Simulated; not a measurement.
Write the native input for the program that does the following.

- Task: single point
- Functional: r2SCAN0
- Potentials or basis: built-in PAW
- Cutoff: 500 eV (not typed: the program's choice for these potentials)
- k mesh: 5 × 5 × 5
- Occupations: fermi-dirac, width 0.05 eV
- Spin: no spin polarisation

The system is CuPd (Skaergaardite).

```
Pd Cu
1.0
     2.98800    0.00000    0.00000
     0.00000    2.98800    0.00000
     0.00000    0.00000    2.98800
Pd Cu
1 1
Direct
  0.50000 0.50000 0.50000
  0.00000 0.00000 0.00000
```

These files were run (other wordings do the same):

input

```
crystal:
  lattice:
    - [2.988, 0.0, 0.0]
    - [0.0, 2.988, 0.0]
    - [0.0, 0.0, 2.988]
  atoms:
    - { symbol: Pd, position: [0.5, 0.5, 0.5] }
    - { symbol: Cu, position: [0.0, 0.0, 0.0] }
hamiltonian:
  xc: r2scan0
  pseudopotentials: { kind: paw }
kpoints:
  mp_grid: { grid: [5, 5, 5] }
scf:
  occupations: { method: fermi_dirac, width: 0.05 }
output:
  forces: true
  stress: true
  eigenvalues: true
```

It gave:

```yaml
Pressure: -0.9 GPa
Band_gap_on_the_k_mesh: none (metal or under the smearing width)
```

Caveat: the k mesh is coarse (spacing up to 0.42 Å⁻¹), so the values aren't converged, least of all with exact exchange; the pressure holds a Pulay correction of +0.4 GPa for the finite cutoff; the PAW data sets come from PBE, with cores solved anew for the run's functional, which leaves a small shift of forces and pressure; the thresholds are loose for stress.

It took 9.8 s on 1 × NVIDIA H100 80GB HBM3 with 2 threads of AMD EPYC 7R13 Processor (Zen 3) (shared host), peak memory 1.9 GiB.
